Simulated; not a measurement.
ZrO2:

```
Zr O
1.0
     5.14870    0.00000    0.00000
     0.00000    5.20230    0.00000
    -0.84776    0.00000    5.25516
Zr O
4 8
Direct
  0.27620 0.46030 0.70900
  0.72380 0.96030 0.79100
  0.72380 0.53970 0.29100
  0.27620 0.03970 0.20900
  0.06940 0.16850 0.84630
  0.93060 0.66850 0.65370
  0.93060 0.83150 0.15370
  0.06940 0.33150 0.34630
  0.44900 0.74410 0.97920
  0.55100 0.24410 0.52080
  0.55100 0.25590 0.02080
  0.44900 0.75590 0.47920
```

Base run:

- Program: an electronic-structure code
- Functional: PBE
- Potentials or basis: built-in PAW
- Cutoff: 420 eV (not typed: the program's choice for these potentials)
- k mesh: 5 × 5 × 5
- Occupations: fermi-dirac, width 0.05 eV
- Spin: no spin polarisation

Its results: band gap on the k mesh 3.69 eV, indirect (least direct gap 3.75 eV); pressure 4.9 GPa; largest force 0.139 eV/Å.

Question: After a change of settings the same cell gave: band gap on the k mesh 4.18 eV, indirect (least direct gap 4.23 eV); pressure 1.4 GPa; largest force 0.119 eV/Å. Which change was it?
A. functional from PBE to PBEsol; spin from no spin polarisation to spin-orbit coupling, no magnetisation; potential files from those of the base run to others of the same set
B. functional from PBE to r2SCAN; cutoff from 420 eV (not typed: the program's choice for these potentials) to 500 eV (not typed: the program's choice for these potentials)
C. potentials or basis from built-in PAW to PseudoDojo standard (PBE files); cutoff from 420 eV (not typed: the program's choice for these potentials) to 1143 eV
D. k mesh from 5 × 5 × 5 to 7 × 7 × 7

Answer: B.

r2SCAN gives the wider gap, since meta-GGAs in the generalised Kohn-Sham scheme recover part of the derivative discontinuity.

Caveats: the PAW data sets come from PBE, with cores solved anew for the run's functional, which leaves a small shift of forces and pressure (some runs).

Wall time of the runs with 12 atoms in the input: PBE single point, 9.4 s; r2SCAN band structure, 25 s; PBE band structure (2 runs), 19 to 53 s each; PBEsol band structure with spin-orbit coupling, 2.5 min. They ran on 4 threads of Arm Neoverse V2. Launch command: `dft run input.yaml --threads 4 --pin off --max-ram 11264MiB --backend cpu --events-out ev --progress --plain --runs-dir out`. This isn't a like-for-like benchmark. The hosts were shared, so the times are rough. The program was a development build.
